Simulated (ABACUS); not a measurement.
Ge2Mo under changes of volume

One of the cells (15.041 Å³/atom); the others are scaled copies at fixed shape and fractional positions:

```
Mo Ge
1.0
    -1.66010    1.66010    4.09319
     1.66010   -1.66010    4.09319
     1.66010    1.66010   -4.09319
Mo Ge
1 2
Direct
  0.00000 0.00000 0.00000
  0.33833 0.33833 0.00000
  0.66167 0.66167 0.00000
```

The cell comes from a database or a generator and needn't be the stable form of this composition.

| Property | Result |
| --- | --- |
| Program | ABACUS 3.10.1 |
| Functional | PBE |
| Potentials or basis | PseudoDojo NC SR 0.4.1 PBE standard |
| Cutoff | 1102 eV |
| Density cutoff | 4408 eV |
| Basis | plane waves |
| k mesh | 11 × 11 × 11 |
| Occupations | fermi-dirac, width 0.05 eV |
| Spin | no spin polarisation |

```tsv
volume (Å³/atom)	energy over the lowest point (meV/atom)	pressure (GPa)	largest force (eV/Å)
14.138	63.03	17.3	0.315
14.439	35.22	12.4	0.242
14.740	?	?	?
15.041	4.57	4.2	0.112
15.341	0.00	0.8	0.053
15.642	1.59	-2.3	0.003
15.943	8.68	-5.1	0.049
```

**Question.** What does the run at 14.740 Å³/atom give?

**Answer.** Energy over the lowest point 16.04 meV/atom; pressure 8.1 GPa; largest force 0.175 eV/Å.

Worked out: A Birch-Murnaghan fit of order 3 (a polynomial in V^(-2/3)) to the other rows has its minimum at 15.41 Å³/atom with B0 = V·E''(V) = 164 GPa and B' = 4.7 at fixed shape and positions, which overstates the stiffness. It gives 16.04 meV/atom at 14.740 Å³/atom, against the run's 16.04, and -dE/dV = 8.1 GPa, against 8.1.

Energies are extrapolated to zero smearing.

Cost: 7 timed runs behind this (PBE equation of state; inputs of 3 atoms) needed 50 to 59 s of wall time each (median 54 s), on 4 MPI ranks of AMD EPYC 9R45 (Zen 5). Launch command: `OMP_NUM_THREADS=1 mpirun -np 4 abacus > log`. The hosts were shared with other jobs.
